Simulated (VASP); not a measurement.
# Settings for AlP: band structure

AlP, F-43m (no. 216), 2 atoms in the cell. R2SCAN; PAW potentials P, Al (PBE set). VASP 6.6.1.

Wanted: band energies at the path's corners within 0.02 eV; gap on the path within 0.01 eV.

What the run is for: bands; Route: KPOINTS_OPT.

Caution: the series after EDIFF ran at its loose choice, so their scatter is partly unfinished convergence.

Band energies at the path's corners: the two highest filled and two next bands alone, counted from the valence top.

POSCAR:
```
AlP
1.0
    0.0000000000      2.7255000000      2.7255000000
    2.7255000000      0.0000000000      2.7255000000
    2.7255000000      2.7255000000      0.0000000000
P Al
1 1
Direct
    0.7500000000      0.7500000000      0.7500000000
    0.0000000000      0.0000000000      0.0000000000
```

The series start from Plane-wave cutoff (eV): 290; k-point mesh: 6 × 6 × 6; k points a path segment: 12; Electronic threshold (eV): 1e-6; Precision mode (PREC): Accurate; Bands in all (NBANDS): 16. Each series keeps the choices made before it, and each single choice may use up half of a tolerance.

## Plane-wave cutoff (eV)

| Plane-wave cutoff (eV) | Band energies at the path's corners, largest deviation (eV) | Gap on the path (eV) |
|---|---|---|
| 200 | 0.028 | 1.901 |
| 260 | 0.012 | 1.901 |
| 290 | 0.006 | 1.900 |
| 330 | 0.002 | 1.899 |
| 410 | 0.000 | 1.899 |
| 510 (reference) | 0.000 | 1.899 |

Chosen: 290, the loosest value from which every tighter one stays within half of the tolerance.

## k-point mesh

| k-point mesh | Band energies at the path's corners, largest deviation (eV) | Gap on the path (eV) |
|---|---|---|
| 2 × 2 × 2 | 0.215 | 1.687 |
| 3 × 3 × 3 | 0.066 | 1.836 |
| 4 × 4 × 4 | 0.022 | 1.880 |
| 5 × 5 × 5 | 0.008 | 1.895 |
| 6 × 6 × 6 | 0.003 | 1.900 |
| 7 × 7 × 7 | 0.001 | 1.902 |
| 9 × 9 × 9 | 0.000 | 1.903 |
| 11 × 11 × 11 (reference) | 0.000 | 1.903 |

Chosen: 6 × 6 × 6.

## k points a path segment

| k points a path segment | Band energies at the path's corners, largest deviation (eV) | Gap on the path (eV) |
|---|---|---|
| 5 | 0.000 | 1.900 |
| 8 | 0.000 | 1.900 |
| 12 | 0.000 | 1.900 |
| 20 | 0.000 | 1.900 |
| 32 (reference) | 0.000 | 1.900 |

Chosen: 5.

## Electronic threshold (eV)

| Electronic threshold (eV) | Band energies at the path's corners, largest deviation (eV) | Gap on the path (eV) |
|---|---|---|
| 0.001 | 0.005 | 1.895 |
| 0.0001 | 0.002 | 1.898 |
| 1e-5 | 0.001 | 1.899 |
| 1e-6 | 0.000 | 1.900 |
| 1e-7 (reference) | 0.000 | 1.900 |

Chosen: 0.0001.

## Precision mode (PREC)

| Precision mode (PREC) | Band energies at the path's corners, largest deviation (eV) | Gap on the path (eV) | Time (s) |
|---|---|---|---|
| SingleN | 0.005 | 1.898 | 6.9 |
| Normal | 0.001 | 1.897 | 7.4 |
| Accurate (reference) | 0.000 | 1.898 | 17 |

Chosen: SingleN.

## Bands in all (NBANDS)

| Bands in all (NBANDS) | Band energies at the path's corners, largest deviation (eV) | Gap on the path (eV) | Time (s) |
|---|---|---|---|
| 6 | 0.022 | 1.896 | 3.6 |
| 7 | 0.003 | 1.901 | 4.3 |
| 8 | 0.000 | 1.898 | 4.4 |
| 10 | 0.001 | 1.897 | 5.2 |
| 16 | 0.000 | 1.898 | 6.9 |
| 26 (reference) | 0.000 | 1.898 | 9.6 |

Chosen: 7.

All of these runs have EDIFF = 0.0001, as chosen above, so part of the differences may be unfinished self-consistency or another electronic state.

## All choices together

| Input | Band energies at the path's corners, largest deviation (eV) | Gap on the path (eV) | Time (s) |
|---|---|---|---|
| the program's defaults (naive) | 0.022 | 1.879 | 5.9 |
| chosen settings | 0.007 | 1.901 | 4.3 |
| reference settings throughout | 0.000 | 1.901 | 350 |

The tolerance is met.

## The input

INCAR:
```
METAGGA = R2SCAN ; ISMEAR = 0
SIGMA = 0.03 ; LWAVE = F
LCHARG = F ; NBANDS = 7
PREC = SingleN ; LASPH = T
LREAL = F ; ALGO = Normal
EDIFF = 1E-4 ; NELM = 120
GGA_COMPAT = F ; ENCUT = 290
EFERMI = MIDGAP ; LMIXTAU = T
```

KPOINTS:
```
Automatic mesh
0
Gamma
  6 6 6
  0 0 0
```

KPOINTS_OPT:
```
path GXWKGLUWLK,UX
5
line-mode
reciprocal
 0.0000000000  0.0000000000  0.0000000000  G
 0.5000000000  0.0000000000  0.5000000000  X

 0.5000000000  0.0000000000  0.5000000000  X
 0.5000000000  0.2500000000  0.7500000000  W

 0.5000000000  0.2500000000  0.7500000000  W
 0.3750000000  0.3750000000  0.7500000000  K

 0.3750000000  0.3750000000  0.7500000000  K
 0.0000000000  0.0000000000  0.0000000000  G

 0.0000000000  0.0000000000  0.0000000000  G
 0.5000000000  0.5000000000  0.5000000000  L

 0.5000000000  0.5000000000  0.5000000000  L
 0.6250000000  0.2500000000  0.6250000000  U

 0.6250000000  0.2500000000  0.6250000000  U
 0.5000000000  0.2500000000  0.7500000000  W

 0.5000000000  0.2500000000  0.7500000000  W
 0.5000000000  0.5000000000  0.5000000000  L

 0.5000000000  0.5000000000  0.5000000000  L
 0.3750000000  0.3750000000  0.7500000000  K

 0.6250000000  0.2500000000  0.6250000000  U
 0.5000000000  0.0000000000  0.5000000000  X
```

Commands:
```
cat potpaw_PBE.64/P/POTCAR potpaw_PBE.64/Al/POTCAR > POTCAR
mpirun -np 1 vasp_std > vasp.out
```

Limits: r2SCAN gaps are mostly well below measured ones; 5 points a segment give these numbers, but are too few to draw the bands.

The chosen input took VASP 6.6.1 4.3 s on 1 core (Intel Xeon 6975P-C (Granite Rapids)), a shared host.

## An input that fails: mixing far too strong

VASP's message: ERROR FEXCP: supplied Exchange-correletion table is too small, maximal index : 4321.

Changes against the starting input:
```
- NELM = 120
+ NELM = 80
+ IMIX = 1
+ AMIX = 2.5
+ BMIX = 0.0001
```
